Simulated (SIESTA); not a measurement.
The system is SnS.

```
CELL_PARAMETERS angstrom
0.00000 2.90000 2.90000
2.90000 0.00000 2.90000
2.90000 2.90000 0.00000
ATOMIC_POSITIONS crystal
Sn 0.50000 0.50000 0.50000
S 0.00000 0.00000 0.00000
```

Measurements of this composition are mostly on another form, of space group No. 62.

Base run:

- Program: SIESTA 5.4.2
- Functional: LDA
- Potentials or basis: PseudoDojo 0.4 standard (LDA files)
- Basis: DZP (energy shift 0.003 Ry; two zetas on semicore shells)
- Grid cutoff: 500 Ry
- Energy shift: 0.003 Ry
- k mesh: 8 × 8 × 8
- Occupations: fermi-dirac, width 0.05 eV
- Spin: no spin polarisation

Its results: pressure -2.4 GPa.

**Question.** The run is repeated on the same cell with these changes: functional from LDA to PBEsol; potentials or basis from PseudoDojo 0.4 standard (LDA files) to PseudoDojo 0.4 standard (PBEsol files). What comes out?

**Answer.** Pressure -0.8 GPa.

Caveats: the basis of atomic orbitals isn't converged, which shifts pressures, moduli and gaps.

Wall time of the runs with 2 atoms in the input: LDA band structure, 22 s; PBEsol band structure, 22 s. They ran on one thread of Intel Xeon 6975P-C (Granite Rapids). Launch command: `siesta < SnS.fdf > SnS.out 2>&1`. Each time covers all that its run computed. The hosts were shared with other jobs.
